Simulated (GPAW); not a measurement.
The system is Ru.

```
Ru
1.0
     2.70580    0.00000    0.00000
    -1.35290    2.34329    0.00000
     0.00000    0.00000    4.28190
Ru
2
Direct
  0.66667 0.33333 0.75000
  0.33333 0.66667 0.25000
```

- Program: GPAW 26.7.0
- Task: relaxation of cell and atoms
- Functional: PBEsol
- Dispersion: D3(BJ)
- Potentials or basis: PAW data sets generated in the run's folder for this functional
- Cutoff: 600 eV
- Basis: pw
- k mesh: 8 × 8 × 5
- Occupations: fermi-dirac, width 0.05 eV
- Spin: no spin polarisation

At the start: pressure -14.5 GPa; volume 13.57 Å³/atom.

Q: How do energy, volume and symmetry change on relaxing?

A: Over 4 steps the energy falls by 26.5 meV/atom and the volume is 12.99 Å³/atom (-4.3 %); space group P6_3/mmc (No. 194, to 0.05 Å).

The path:
| step | energy change (eV) | largest force (eV/Å) | pressure (GPa) | volume (Å³) |
| --- | --- | --- | --- | --- |
| 1 | 0.0000 | 0.0000 | -14.52 | 27.15 |
| 2 | -0.0449 | 0.0000 | -6.20 | 26.44 |
| 3 | -0.0530 | 0.0000 | 0.40 | 25.95 |
| 4 | -0.0531 | 0.0000 | -0.01 | 25.98 |

Final structure:
```cif
data_structure
_symmetry_space_group_name_H-M 'P 1'
_symmetry_Int_Tables_number 1
_cell_length_a 2.6672
_cell_length_b 2.6672
_cell_length_c 4.2173
_cell_angle_alpha 90.000
_cell_angle_beta 90.000
_cell_angle_gamma 120.000
_cell_volume 25.98
loop_
_atom_site_label
_atom_site_type_symbol
_atom_site_fract_x
_atom_site_fract_y
_atom_site_fract_z
_atom_site_occupancy
Ru1 Ru 0.66667 0.33333 0.75000 1
Ru2 Ru 0.33333 0.66667 0.25000 1
```

Caveat: the real-space grid changes only in steps as the cell moves; pairwise dispersion overbinds metals, which lowers pressure and volume.

Run time: the PBEsol+D3(BJ) cell relaxation behind this (2 atoms in its input) took 33 s of wall time on one thread of Intel Xeon 6975P-C (Granite Rapids). The host was shared, so the time is rough.
